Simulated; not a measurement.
**YSi2: strain energy, fitted**

YSi2, P6/mmm, a = 4.062 Å, c = 3.902 Å. The structure is a COD entry; whether it is the stable form wasn't checked. The program: PBEsol, PAW, 420 eV, Γ-centred 12×12×14 mesh on 3 atoms, Gaussian smearing 0.10 eV; no spin polarisation. Series: strain along c alone, the other axes held, atoms fixed by symmetry; x is the strain in per cent. y is the free energy over the unstrained cell, V0 = 18.592 Å³/atom.

```tsv
x (%)	y (meV/atom)
-3.0	7.18
-2.0	3.25
-1.0	?
0.0	0.00
1.0	0.72
2.0	3.01
3.0	6.85
```

Task: Fit y = c2 x² + c3 x³ to the other rows, turn c2 into a modulus, and predict the missing energy.

Result: Least squares on the rows shown. y = 0.7797 x² − 0.006862 x³. In eV per unit strain² c2 is 7.797; this is C33 with relaxed ions (E = ½ C33 V0 ε²): 2 × 7.797 × 160.2 / (18.592) = 134 GPa. The unstrained cell keeps some stress along the strain, worth a slope of -0.06 meV/atom per %, which the form leaves out. At x = -1.0 the fit asked for gives 0.79 meV/atom. The run gave 0.85 meV/atom, so the fit is 0.06 meV/atom too low, within twice the rms miss on the fitted rows (0.05 meV/atom).

Timing: 7 of the runs behind this (PBEsol single point; inputs of 3 atoms) needed 5.1 to 6.7 s of wall time each (median 5.1 s), on one thread of Arm Neoverse V2. The hosts were shared, so the times are rough. The program was a development build.
